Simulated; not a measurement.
Input for the program (plane-wave DFT, PAW):

```yaml
crystal:
  lattice:
    - [5.9925956235, 0.0, 0.0]
    - [-2.9962978117, 5.1897400446, 0.0]
    - [0.0, 0.0, 8.3507979319]
  atoms:
    - { symbol: Rb, position: [0.0, 0.0, 0.0] }
    - { symbol: Sc, position: [0.0, 0.0, 0.5] }
    - { symbol: W, position: [0.3333333333, 0.6666666667, 0.280603032] }
    - { symbol: W, position: [0.6666666667, 0.3333333333, 0.719396968] }
    - { symbol: O, position: [0.1659562516, 0.8340437484, 0.3487221405] }
    - { symbol: O, position: [0.8340437484, 0.1659562516, 0.6512778595] }
    - { symbol: O, position: [0.1659562516, 0.3319125031, 0.3487221405] }
    - { symbol: O, position: [0.8340437484, 0.6680874969, 0.6512778595] }
    - { symbol: O, position: [0.6680874969, 0.8340437484, 0.3487221405] }
    - { symbol: O, position: [0.3319125031, 0.1659562516, 0.6512778595] }
    - { symbol: O, position: [0.3333333333, 0.6666666667, 0.0679295334] }
    - { symbol: O, position: [0.6666666667, 0.3333333333, 0.9320704666] }
basis:
  ecutwfc: 420
kpoints:
  mp_grid: { grid: [6, 6, 4] }
hamiltonian:
  xc: pbe
  hubbard: { sites: [{ species: W, l: d, u_eff: 6.2 }] }
scf:
  occupations: { method: gaussian, width: 0.02 }
output:
  forces: true
  stress: true
  eigenvalues: true
relax:
  adjacent_minimum: "off"
  f_tol: 0.01
  max_steps: 30
  cell: { stress_tol: 0.1, fix: [volume] }
```

Command:
```bash
dft run input.yaml --threads 2 --pin off --max-ram 5120MiB --backend cpu --events-out ev --progress --plain --runs-dir out
```

Computed with DFT PBE+U, scalar-relativistic, plane waves, PAW.

From the run's log, abridged (iterations and final results):

```
SCF iter   1: F=—  HF=-30715.428029 eV  |F-HF|=—  |Δ(HF+E_count)|=         —  Δρ=8.29e-2  dr2=3.16e1  ethr=3.10e-3  ⟨swp⟩=6.7  Hψ=5513  notcnv=0  defer=9
SCF iter   2: F=—  HF=-30709.001283 eV  |F-HF|=—  |Δ(HF+E_count)|=    6.43e0  Δρ=4.37e-2  dr2=3.48e0  ethr=3.10e-3  ⟨swp⟩=4.3  Hψ=3504  notcnv=0  defer=120
SCF iter   3: F=—  HF=-30708.481138 eV  |F-HF|=—  |Δ(HF+E_count)|=   5.20e-1  Δρ=1.77e-2  dr2=1.06e0  ethr=3.10e-3  ⟨swp⟩=2.8  Hψ=2152  notcnv=0  defer=120
SCF iter   4: F=—  HF=-30708.381765 eV  |F-HF|=—  |Δ(HF+E_count)|=   9.94e-2  Δρ=1.27e-2  dr2=5.09e-1  ethr=1.10e-3  ⟨swp⟩=2.5  Hψ=2528  notcnv=0  defer=122
SCF iter   5: F=—  HF=-30708.313051 eV  |F-HF|=—  |Δ(HF+E_count)|=   6.87e-2  Δρ=5.03e-3  dr2=8.75e-2  ethr=5.30e-4  ⟨swp⟩=3.2  Hψ=2293  notcnv=0  defer=122
SCF iter   6: F=—  HF=-30708.306872 eV  |F-HF|=—  |Δ(HF+E_count)|=   6.18e-3  Δρ=1.74e-3  dr2=1.55e-2  ethr=9.11e-5  ⟨swp⟩=2.8  Hψ=2452  notcnv=0  defer=126
SCF iter   7: F=—  HF=-30708.312966 eV  |F-HF|=—  |Δ(HF+E_count)|=   6.09e-3  Δρ=5.04e-4  dr2=1.62e-3  ethr=1.61e-5  ⟨swp⟩=2.2  Hψ=1817  notcnv=0  defer=126
SCF iter   8: F=—  HF=-30708.314436 eV  |F-HF|=—  |Δ(HF+E_count)|=   1.47e-3  Δρ=1.24e-4  dr2=8.22e-5  ethr=1.69e-6  ⟨swp⟩=2.0  Hψ=2067  notcnv=0  defer=126
SCF iter   9: F=—  HF=-30708.314606 eV  |F-HF|=—  |Δ(HF+E_count)|=   1.70e-4  Δρ=3.48e-5  dr2=3.97e-6  ethr=8.56e-8  ⟨swp⟩=2.0  Hψ=1866  notcnv=0  defer=126
SCF iter  10: F=—  HF=-30708.314611 eV  |F-HF|=—  |Δ(HF+E_count)|=   5.03e-6  Δρ=1.05e-5  dr2=2.90e-7  ethr=4.13e-9  ⟨swp⟩=2.0  Hψ=2154  notcnv=0  defer=126
SCF iter  11: F=-30708.314611 eV  HF=-30708.314611 eV  |F-HF|=2.24e-8  |Δ(HF+E_count)|=   3.60e-7  Δρ=5.55e-6  dr2=8.83e-8  ethr=1.04e-10  ⟨swp⟩=14.4  Hψ=7585  notcnv=0
SCF 1 converged in 11 iterations: F = -30708.314611 eV  dr2 = 8.83e-8
relax step   1: F+E_penalty+E_count = -30708.31461132 eV  Δ(F+E_penalty+E_count) = +0.000e0 eV  max|allowed force component| = 1.102e0 eV/Å  Δτ_max = 0.0000 Å  P = -4.568 GPa  Ω = 259.710 Å³  fix = [volume]  reactions: volume -4.568 GPa (11 SCF iters, dr2 threshold 1.00e-7 eV, accepted)
Basis set: ecut = 420 eV, 5033 PW (Γ), exchange–correlation on 90×90×120 points (8 copies of the dense FFT grid, shifted against one another)
Initial density: handed on by an earlier stage of this run
Initial wavefunctions: those handed on with the density
SCF iter   1: F=—  HF=-30708.430402 eV  |F-HF|=—  |Δ(HF+E_count)|=         —  Δρ=8.89e-3  dr2=9.58e-2  ethr=1.00e-4  ⟨swp⟩=3.6  Hψ=6289  notcnv=0  defer=2
SCF iter   2: F=—  HF=-30708.418125 eV  |F-HF|=—  |Δ(HF+E_count)|=   1.23e-2  Δρ=4.57e-3  dr2=2.70e-2  ethr=9.98e-5  ⟨swp⟩=4.0  Hψ=2389  notcnv=0  defer=8
SCF iter   3: F=—  HF=-30708.418192 eV  |F-HF|=—  |Δ(HF+E_count)|=   6.68e-5  Δρ=2.73e-3  dr2=1.74e-2  ethr=2.82e-5  ⟨swp⟩=4.0  Hψ=2670  notcnv=0  defer=7
SCF iter   4: F=—  HF=-30708.415359 eV  |F-HF|=—  |Δ(HF+E_count)|=   2.83e-3  Δρ=4.11e-4  dr2=6.21e-4  ethr=1.82e-5  ⟨swp⟩=2.3  Hψ=2417  notcnv=0  defer=6
SCF iter   5: F=—  HF=-30708.415573 eV  |F-HF|=—  |Δ(HF+E_count)|=   2.14e-4  Δρ=3.01e-4  dr2=2.20e-4  ethr=6.47e-7  ⟨swp⟩=2.0  Hψ=2134  notcnv=0  defer=6
SCF iter   6: F=—  HF=-30708.415559 eV  |F-HF|=—  |Δ(HF+E_count)|=   1.35e-5  Δρ=9.01e-5  dr2=3.21e-5  ethr=2.29e-7  ⟨swp⟩=2.0  Hψ=2119  notcnv=0  defer=6
SCF iter   7: F=—  HF=-30708.415568 eV  |F-HF|=—  |Δ(HF+E_count)|=   9.09e-6  Δρ=2.57e-5  dr2=3.13e-6  ethr=3.35e-8  ⟨swp⟩=2.0  Hψ=1873  notcnv=0  defer=6
SCF iter   8: F=-30708.415569 eV  HF=-30708.415569 eV  |F-HF|=9.06e-8  |Δ(HF+E_count)|=   5.19e-7  Δρ=7.88e-6  dr2=2.43e-7  ethr=1.25e-9  ⟨swp⟩=8.5  Hψ=6630  notcnv=0
SCF 2 converged in 8 iterations: F = -30708.415569 eV  dr2 = 2.43e-7
relax step   2: F+E_penalty+E_count = -30708.41556877 eV  Δ(F+E_penalty+E_count) = -1.010e-1 eV  max|allowed force component| = 7.399e-2 eV/Å  Δτ_max = 0.1038 Å  P = -1.196 GPa  Ω = 259.710 Å³  fix = [volume]  reactions: volume -1.196 GPa (8 SCF iters, dr2 threshold 1.20e-6 eV, accepted)
Basis set: ecut = 420 eV, 5069 PW (Γ), exchange–correlation on 90×90×120 points (8 copies of the dense FFT grid, shifted against one another)
SCF iter   1: F=—  HF=-30708.420427 eV  |F-HF|=—  |Δ(HF+E_count)|=         —  Δρ=8.00e-4  dr2=1.20e-3  ethr=1.28e-6  ⟨swp⟩=4.2  Hψ=7205  notcnv=0  defer=6
SCF iter   2: F=—  HF=-30708.420377 eV  |F-HF|=—  |Δ(HF+E_count)|=   5.07e-5  Δρ=4.55e-4  dr2=3.51e-4  ethr=1.25e-6  ⟨swp⟩=2.5  Hψ=2186  notcnv=0
SCF iter   3: F=—  HF=-30708.420459 eV  |F-HF|=—  |Δ(HF+E_count)|=   8.18e-5  Δρ=3.21e-4  dr2=2.94e-4  ethr=3.66e-7  ⟨swp⟩=2.0  Hψ=2133  notcnv=0
SCF iter   4: F=—  HF=-30708.420502 eV  |F-HF|=—  |Δ(HF+E_count)|=   4.36e-5  Δρ=6.40e-5  dr2=1.26e-5  ethr=3.07e-7  ⟨swp⟩=2.0  Hψ=2132  notcnv=0
SCF iter   5: F=—  HF=-30708.420507 eV  |F-HF|=—  |Δ(HF+E_count)|=   4.66e-6  Δρ=2.06e-5  dr2=1.66e-6  ethr=1.31e-8  ⟨swp⟩=2.1  Hψ=1846  notcnv=0
SCF iter   6: F=—  HF=-30708.420508 eV  |F-HF|=—  |Δ(HF+E_count)|=   1.16e-6  Δρ=1.15e-5  dr2=3.55e-7  ethr=3.56e-10  ⟨swp⟩=10.2  Hψ=7423  notcnv=0
SCF iter   7: F=-30708.420508 eV  HF=-30708.420508 eV  |F-HF|=7.12e-8  |Δ(HF+E_count)|=   1.85e-8  Δρ=6.62e-6  dr2=1.29e-7  ethr=3.56e-10  ⟨swp⟩=6.0  Hψ=5205  notcnv=0
SCF 3 converged in 7 iterations: F = -30708.420508 eV  dr2 = 1.29e-7
relax step   3: F+E_penalty+E_count = -30708.42050789 eV  Δ(F+E_penalty+E_count) = -4.939e-3 eV  max|allowed force component| = 1.082e-1 eV/Å  Δτ_max = 0.0097 Å  P = -1.105 GPa  Ω = 259.710 Å³  energy of the carried Pulay correction = -3.041e-16 eV  fix = [volume]  reactions: volume -1.105 GPa (7 SCF iters, dr2 threshold 3.42e-7 eV, accepted)
Basis set: ecut = 420 eV, 5081 PW (Γ), exchange–correlation on 90×90×120 points (8 copies of the dense FFT grid, shifted against one another)
SCF iter   1: F=—  HF=-30708.421077 eV  |F-HF|=—  |Δ(HF+E_count)|=         —  Δρ=4.60e-4  dr2=3.25e-4  ethr=5.07e-7  ⟨swp⟩=3.0  Hψ=5935  notcnv=0
SCF iter   2: F=—  HF=-30708.421027 eV  |F-HF|=—  |Δ(HF+E_count)|=   5.02e-5  Δρ=2.42e-4  dr2=9.54e-5  ethr=3.38e-7  ⟨swp⟩=1.0  Hψ=1440  notcnv=0
SCF iter   3: F=—  HF=-30708.421015 eV  |F-HF|=—  |Δ(HF+E_count)|=   1.18e-5  Δρ=5.92e-5  dr2=9.57e-6  ethr=9.94e-8  ⟨swp⟩=2.9  Hψ=2484  notcnv=0
SCF iter   4: F=—  HF=-30708.421014 eV  |F-HF|=—  |Δ(HF+E_count)|=   8.02e-7  Δρ=3.15e-5  dr2=3.35e-6  ethr=9.97e-9  ⟨swp⟩=2.0  Hψ=2414  notcnv=0
SCF iter   5: F=-30708.421014 eV  HF=-30708.421014 eV  |F-HF|=1.44e-7  |Δ(HF+E_count)|=   2.63e-7  Δρ=1.44e-5  dr2=6.21e-7  ethr=7.63e-10  ⟨swp⟩=8.4  Hψ=7648  notcnv=0
SCF 4 converged in 5 iterations: F = -30708.421014 eV  dr2 = 6.21e-7
relax step   4: F+E_penalty+E_count = -30708.42101396 eV  Δ(F+E_penalty+E_count) = -5.061e-4 eV  max|allowed force component| = 1.207e-2 eV/Å  Δτ_max = 0.0040 Å  P = -1.089 GPa  Ω = 259.710 Å³  energy of the carried Pulay correction = +4.055e-16 eV  fix = [volume]  reactions: volume -1.089 GPa (5 SCF iters, dr2 threshold 7.32e-7 eV, accepted)
SCF iter   1: F=—  HF=-30708.420945 eV  |F-HF|=—  |Δ(HF+E_count)|=         —  Δρ=9.71e-5  dr2=2.37e-5  ethr=2.36e-8  ⟨swp⟩=2.1  Hψ=5398  notcnv=0
SCF iter   2: F=—  HF=-30708.420947 eV  |F-HF|=—  |Δ(HF+E_count)|=   1.17e-6  Δρ=5.18e-5  dr2=3.90e-6  ethr=2.36e-8  ⟨swp⟩=2.0  Hψ=1961  notcnv=0
SCF iter   3: F=—  HF=-30708.421029 eV  |F-HF|=—  |Δ(HF+E_count)|=   8.20e-5  Δρ=2.84e-5  dr2=2.10e-6  ethr=4.07e-9  ⟨swp⟩=2.0  Hψ=2133  notcnv=0
SCF iter   4: F=—  HF=-30708.421028 eV  |F-HF|=—  |Δ(HF+E_count)|=   1.81e-7  Δρ=8.69e-6  dr2=2.22e-7  ethr=2.19e-9  ⟨swp⟩=2.0  Hψ=2114  notcnv=0
SCF iter   5: F=—  HF=-30708.421028 eV  |F-HF|=—  |Δ(HF+E_count)|=   2.43e-8  Δρ=2.98e-6  dr2=3.34e-8  ethr=2.31e-10  ⟨swp⟩=2.0  Hψ=2131  notcnv=0
SCF iter   6: F=—  HF=-30708.421028 eV  |F-HF|=—  |Δ(HF+E_count)|=   1.36e-8  Δρ=2.79e-6  dr2=2.03e-8  ethr=9.49e-12  ⟨swp⟩=10.0  Hψ=6788  notcnv=0
SCF iter   7: F=-30708.421028 eV  HF=-30708.421028 eV  |F-HF|=1.82e-10  |Δ(HF+E_count)|=   1.51e-9  Δρ=3.96e-7  dr2=5.47e-10  ethr=9.49e-12  ⟨swp⟩=3.0  Hψ=5313  notcnv=0
SCF 5 converged in 7 iterations: F = -30708.421028 eV  dr2 = 5.47e-10
relax step   5: F+E_penalty+E_count = -30708.42102841 eV  Δ(F+E_penalty+E_count) = -1.444e-5 eV  max|allowed force component| = 1.870e-3 eV/Å  Δτ_max = 0.0007 Å  P = -1.083 GPa  Ω = 259.710 Å³  energy of the carried Pulay correction = +4.055e-16 eV  fix = [volume]  reactions: volume -1.083 GPa (7 SCF iters, dr2 threshold 9.11e-9 eV, accepted)
Basis set: ecut = 420 eV, 5081 PW (Γ), exchange–correlation on 80×80×120 points (8 copies of the dense FFT grid, shifted against one another)
Initial wavefunctions: pseudopotential atomic-orbital guess (no wavefunctions were taken with the density)
SCF iter   1: F=—  HF=-30708.422665 eV  |F-HF|=—  |Δ(HF+E_count)|=         —  Δρ=1.52e-4  dr2=5.43e-6  ethr=3.16e-7  ⟨swp⟩=3.5  Hψ=9629  notcnv=0
SCF iter   2: F=—  HF=-30708.423567 eV  |F-HF|=—  |Δ(HF+E_count)|=   9.03e-4  Δρ=7.77e-5  dr2=1.39e-6  ethr=5.66e-9  ⟨swp⟩=2.5  Hψ=2806  notcnv=0
SCF iter   3: F=—  HF=-30708.423917 eV  |F-HF|=—  |Δ(HF+E_count)|=   3.50e-4  Δρ=1.34e-5  dr2=4.09e-7  ethr=1.45e-9  ⟨swp⟩=2.9  Hψ=2576  notcnv=0
SCF iter   4: F=—  HF=-30708.423918 eV  |F-HF|=—  |Δ(HF+E_count)|=   6.75e-7  Δρ=2.35e-6  dr2=5.63e-9  ethr=4.26e-10  ⟨swp⟩=2.0  Hψ=1979  notcnv=0
SCF iter   5: F=—  HF=-30708.423918 eV  |F-HF|=—  |Δ(HF+E_count)|=   1.48e-8  Δρ=5.19e-7  dr2=6.94e-10  ethr=5.87e-12  ⟨swp⟩=2.2  Hψ=2320  notcnv=0
SCF iter   6: F=-30708.423918 eV  HF=-30708.423918 eV  |F-HF|=2.11e-10  |Δ(HF+E_count)|=  5.09e-11  Δρ=2.34e-7  dr2=2.00e-10  ethr=1.00e-12  ⟨swp⟩=5.8  Hψ=5253  notcnv=0
SCF 6 converged in 6 iterations: F = -30708.423918 eV  dr2 = 2.00e-10
SCF iter   1: F=—  HF=-30708.424213 eV  |F-HF|=—  |Δ(HF+E_count)|=         —  Δρ=4.00e-4  dr2=2.21e-4  ethr=4.36e-7  ⟨swp⟩=3.0  Hψ=6161  notcnv=0
SCF iter   2: F=—  HF=-30708.424188 eV  |F-HF|=—  |Δ(HF+E_count)|=   2.54e-5  Δρ=2.17e-4  dr2=6.49e-5  ethr=2.30e-7  ⟨swp⟩=1.2  Hψ=1444  notcnv=0
SCF iter   3: F=—  HF=-30708.424184 eV  |F-HF|=—  |Δ(HF+E_count)|=   4.09e-6  Δρ=5.69e-5  dr2=1.07e-5  ethr=6.76e-8  ⟨swp⟩=2.0  Hψ=2053  notcnv=0
SCF iter   4: F=—  HF=-30708.424268 eV  |F-HF|=—  |Δ(HF+E_count)|=   8.45e-5  Δρ=3.17e-5  dr2=2.58e-6  ethr=1.12e-8  ⟨swp⟩=2.0  Hψ=2133  notcnv=0
SCF iter   5: F=—  HF=-30708.424268 eV  |F-HF|=—  |Δ(HF+E_count)|=   5.34e-8  Δρ=8.26e-6  dr2=2.54e-7  ethr=2.69e-9  ⟨swp⟩=2.2  Hψ=2125  notcnv=0
SCF iter   6: F=—  HF=-30708.424268 eV  |F-HF|=—  |Δ(HF+E_count)|=   8.94e-8  Δρ=6.19e-6  dr2=9.46e-8  ethr=2.64e-10  ⟨swp⟩=2.0  Hψ=2115  notcnv=0
SCF iter   7: F=-30708.424268 eV  HF=-30708.424268 eV  |F-HF|=4.54e-9  |Δ(HF+E_count)|=   1.22e-8  Δρ=1.54e-6  dr2=1.03e-8  ethr=2.82e-11  ⟨swp⟩=7.5  Hψ=6761  notcnv=0
SCF 7 converged in 7 iterations: F = -30708.424268 eV  dr2 = 1.03e-8
relax step   7: F+E_penalty+E_count = -30708.42426815 eV  Δ(F+E_penalty+E_count) = -3.505e-4 eV  max|allowed force component| = 4.095e-3 eV/Å  Δτ_max = 0.0054 Å  P = -0.979 GPa  Ω = 259.710 Å³  energy of the carried Pulay correction = -1.484e-5 eV  fix = [volume]  reactions: volume -0.979 GPa (7 SCF iters, dr2 threshold 2.70e-8 eV, accepted)
SCF iter   1: F=—  HF=-30708.424237 eV  |F-HF|=—  |Δ(HF+E_count)|=         —  Δρ=2.94e-5  dr2=1.35e-7  ethr=3.11e-7  ⟨swp⟩=3.5  Hψ=9618  notcnv=0
SCF iter   2: F=—  HF=-30708.424400 eV  |F-HF|=—  |Δ(HF+E_count)|=   1.63e-4  Δρ=1.50e-5  dr2=3.91e-8  ethr=1.41e-10  ⟨swp⟩=3.4  Hψ=3697  notcnv=0
SCF iter   3: F=—  HF=-30708.424436 eV  |F-HF|=—  |Δ(HF+E_count)|=   3.56e-5  Δρ=3.87e-6  dr2=2.69e-8  ethr=4.07e-11  ⟨swp⟩=2.9  Hψ=2344  notcnv=0
SCF iter   4: F=—  HF=-30708.424437 eV  |F-HF|=—  |Δ(HF+E_count)|=   8.15e-7  Δρ=4.80e-7  dr2=7.61e-10  ethr=2.81e-11  ⟨swp⟩=2.0  Hψ=2126  notcnv=0
SCF iter   5: F=-30708.424437 eV  HF=-30708.424437 eV  |F-HF|=1.20e-9  |Δ(HF+E_count)|=  7.71e-10  Δρ=3.11e-7  dr2=3.74e-10  ethr=1.00e-12  ⟨swp⟩=6.0  Hψ=5034  notcnv=0
SCF 8 converged in 5 iterations: F = -30708.424437 eV  dr2 = 3.74e-10
SCF converged after 5 iterations
Free energy (F): -30708.424437 eV
Harris-Foulkes:  -30708.424437 eV  (|F-HF|=1.20e-9)
Internal energy: -30708.424437 eV  (E = F + TS)
E sigma→0 (E₀):  -30708.424437 eV
Fermi energy:    3.860876 eV
--- Per-component energies (eV) ---
  E_band       = -1280.147950
  E_kinetic    = 2737.478824
  E_local      = -10407.915854  (includes V_loc(G=0)·N_el)
  E_nonlocal   = 631.236565
  E_hartree    = 3961.199501
  E_xc         = -1353.066115
  E_vxc        = -1487.493976  (∫ρ·V_xc dr)
  E_hubbard    = 14.418325  (on-site DFT+U / exact-exchange correction)
  E_vhub       = 5.994880  (the Hubbard potential's part of the band-sum identity)
  E_paw        = -21958.569787  (= ΣΔE_a)
  E_vpaw       = -681.866671  (= ΣTr[D̂ρ^β])
  E_aug_tail   = 0.019605  (compensation charges beyond the density's cutoff)
  E_ewald      = -4333.225499
  E_smearing   =  0.000000  (= −TS)
--- Forces (eV/Å), atoms counted from 1 ---
  atom   1  Rb     0.00000000     0.00000000     0.00000000
  atom   2  Sc     0.00000000     0.00000000     0.00000000
  atom   3  W      0.00000000     0.00000000     0.00210430
  atom   4  W      0.00000000     0.00000000    -0.00210430
  atom   5  O     -0.00184086     0.00106282     0.00073130
  atom   6  O      0.00184086    -0.00106282    -0.00073130
  atom   7  O      0.00000000    -0.00212564     0.00073130
  atom   8  O      0.00000000     0.00212564    -0.00073130
  atom   9  O      0.00184086     0.00106282     0.00073130
  atom  10  O     -0.00184086    -0.00106282    -0.00073130
  atom  11  O      0.00000000     0.00000000    -0.00405186
  atom  12  O      0.00000000     0.00000000     0.00405186
--- Stress (GPa, compression-positive) ---
       -0.987970       0.000000       0.000000
        0.000000      -0.987970       0.000000
        0.000000       0.000000      -0.959353
  P = ⅓ Tr σ = -0.9784 GPa (-9.784 kbar)
--- Band table (eV; the first three rows and the last of 24) ---
  k-point 0: bands = ["-72.0558", "-72.0558", "-45.5640", "-36.4597", "-36.4597", "-36.4595", "-36.4595", "-36.4402", "-36.4398", "-24.2274", "-24.2211", "-24.2211", "-22.6011", "-14.8131", "-14.4942", "-14.0589", "-14.0589", "-13.9203", "-13.9203", "-13.6980", "-13.6266", "-6.6705", "-6.6612", "-6.6612", "-2.2204", "-1.8214", "-1.8214", "-1.3213", "-1.3006", "-1.3006", "-1.1955", "-1.1955", "-1.0383", "-0.8405", "-0.8405", "-0.6650", "0.2506", "0.2506", "0.3599", "0.3601", "0.3601", "0.8408", "1.4550", "1.5619", "1.5619", "1.5903", "1.5903", "1.7472", "5.9546", "5.9546", "6.6040", "7.1347", "7.2121", "7.2121", "8.1894", "8.1894", "8.2296", "8.2296", "8.3422", "8.8666"]
  k-point 1: bands = ["-72.0558", "-72.0558", "-45.5640", "-36.4597", "-36.4597", "-36.4595", "-36.4595", "-36.4401", "-36.4398", "-24.2274", "-24.2211", "-24.2211", "-22.6011", "-14.8121", "-14.4970", "-14.0588", "-14.0588", "-13.9204", "-13.9204", "-13.6869", "-13.6356", "-6.6714", "-6.6613", "-6.6613", "-2.2124", "-1.8187", "-1.8187", "-1.3368", "-1.2846", "-1.2846", "-1.2063", "-1.2063", "-0.9938", "-0.8642", "-0.8642", "-0.7176", "0.2872", "0.2872", "0.3654", "0.3654", "0.3658", "0.8524", "1.4533", "1.4533", "1.4550", "1.6679", "1.6679", "1.7472", "5.9790", "5.9790", "6.8106", "7.1205", "7.1811", "7.1811", "8.1579", "8.1632", "8.1632", "8.2354", "8.2354", "8.8093"]
  k-point 2: bands = ["-72.0558", "-72.0558", "-45.5640", "-36.4596", "-36.4596", "-36.4595", "-36.4595", "-36.4401", "-36.4398", "-24.2274", "-24.2211", "-24.2211", "-22.6011", "-14.8110", "-14.4997", "-14.0587", "-14.0587", "-13.9205", "-13.9205", "-13.6671", "-13.6534", "-6.6722", "-6.6613", "-6.6613", "-2.2041", "-1.8160", "-1.8160", "-1.3514", "-1.2585", "-1.2585", "-1.2270", "-1.2270", "-0.9241", "-0.8873", "-0.8873", "-0.7957", "0.3178", "0.3178", "0.3712", "0.3783", "0.3783", "0.8635", "1.3895", "1.3895", "1.4551", "1.6987", "1.6987", "1.7473", "6.0044", "6.0044", "7.0829", "7.1492", "7.1492", "7.3856", "7.4447", "8.1406", "8.1406", "8.2412", "8.2412", "8.7908"]
  k-point 23: bands = ["-72.0558", "-72.0558", "-45.5633", "-36.4597", "-36.4597", "-36.4597", "-36.4595", "-36.4400", "-36.4400", "-24.2260", "-24.2221", "-24.2221", "-22.5998", "-14.5552", "-14.5552", "-14.2824", "-13.9874", "-13.9874", "-13.9340", "-13.6531", "-13.6531", "-6.6760", "-6.6626", "-6.6626", "-2.1606", "-1.8814", "-1.8814", "-1.6872", "-1.5863", "-1.5863", "-1.1784", "-0.9028", "-0.9028", "-0.8152", "-0.5515", "-0.5515", "0.2529", "0.2529", "0.4784", "0.8592", "0.9331", "0.9331", "1.1533", "1.1533", "1.1710", "1.4354", "1.5876", "1.5876", "6.4445", "6.7935", "6.7935", "7.1216", "7.4278", "7.4278", "7.7965", "8.0529", "8.0529", "8.7758", "8.8875", "8.8875"]
Occupation matrices written to <dir>
--- Relaxed structure (6 steps of the walk, 6 accepted, 2 SCFs on fresh bases) ---
  F+E_penalty+E_count = -30708.42443671 eV   max|allowed force component| = 4.052e-3 eV/Å   (the final SCF, on the basis selected at the relaxed cell)
  cell:  # Å, volume = 259.7099 Å³
    - [5.92727140, 0.0, 0.0]
    - [-2.96363570, 5.13316761, 0.0]
    - [0.0, 0.0, 8.53587984]
  atoms:
    - { symbol: Rb, position: [0.0, 0.0, 0.0] }
    - { symbol: Sc, position: [0.0, 0.0, 0.5] }
    - { symbol: W, position: [0.33333333, 0.66666666, 0.28831009] }
    - { symbol: W, position: [0.66666666, 0.33333333, 0.71168990] }
    - { symbol: O, position: [0.16622101, 0.83377898, 0.35421369] }
    - { symbol: O, position: [0.83377898, 0.16622101, 0.64578630] }
    - { symbol: O, position: [0.16622101, 0.33244203, 0.35421369] }
    - { symbol: O, position: [0.83377898, 0.66755796, 0.64578630] }
    - { symbol: O, position: [0.66755796, 0.83377898, 0.35421369] }
    - { symbol: O, position: [0.33244203, 0.16622101, 0.64578630] }
    - { symbol: O, position: [0.33333333, 0.66666666, 0.08258281] }
    - { symbol: O, position: [0.66666666, 0.33333333, 0.91741718] }
```

The relaxation met its thresholds.

It took 50 s on 2 threads of AMD EPYC 9R45 96-Core Processor (Zen 5), with other jobs on the host, peak memory 1 GiB.

Spin–orbit coupling is left out, which can shift energies with elements as heavy as these.